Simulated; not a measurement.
# K$_{2}$Te from LDA upwards

The starting cell is an entry of the Crystallography Open Database (1963):

```
K Te
1.0
     0.00000    4.07600    4.07600
     4.07600    0.00000    4.07600
     4.07600    4.07600    0.00000
K Te
2 1
Direct
  0.25000 0.25000 0.25000
  0.75000 0.75000 0.75000
  0.00000 0.00000 0.00000
```

Atoms and cell were relaxed at zero pressure with plane-wave PAW DFT (one set of PAW datasets, made under PBE, for all functionals; 420 eV; 6×6×6 Γ-centred mesh, fermi-dirac occupations of width 0.020 eV; no spin polarisation, no spin-orbit coupling, no dispersion correction), keeping the symmetry (Fm-3m, No. 225).

Q: Which functional gives the smallest cell, and how wide is the spread?

A: The relaxed conventional cells:

```json
{"functional": "LDA", "a (Å)": "7.928", "volume (Å³/atom)": "41.53", "formation energy (eV/atom)": "-1.043"}
{"functional": "PBEsol", "a (Å)": "8.091", "volume (Å³/atom)": "44.14", "formation energy (eV/atom)": "-1.002"}
{"functional": "PBE", "a (Å)": "8.230", "volume (Å³/atom)": "46.46", "formation energy (eV/atom)": "-1.036"}
{"functional": "the entry", "a (Å)": "8.152", "volume (Å³/atom)": "45.15", "formation energy (eV/atom)": "–"}
```

LDA gives the smallest volume and PBE the largest, 11.9 % more, the usual order, since LDA overbinds and PBE's gradient terms loosen the lattice. Against the entry's volume: LDA -8.0 %, PBEsol -2.2 %, PBE +2.9 %. No verdict is drawn from this: the entry is old or was flagged in a check, so the entry may be off as well as the functionals. The formation energies span 0.04 eV an atom, lowest under LDA.

Caveats: each relaxation keeps the start's symmetry, so a distorted cell may lie lower; computed cells are at 0 K with fixed nuclei, while the entry holds thermal expansion, often some tenths of a per cent in volume and more in soft crystals; no spin-orbit coupling, which moves formation energies of heavy elements; formation energies are at zero smearing against the elements' usual phases under the same functional, gases as free molecules, uncorrected.

Time and hardware: 4 timed runs behind this (inputs of 3 atoms) needed 4.3 to 9.8 s of wall time each, on 2 threads of Intel Xeon Platinum 8488C (Sapphire Rapids). Launch command: `dft run input.yaml --threads 2 --pin off --max-ram 5632MiB --backend cpu --events-out ev --progress --plain --runs-dir out`. The hosts were shared with other jobs. The program was a development build.
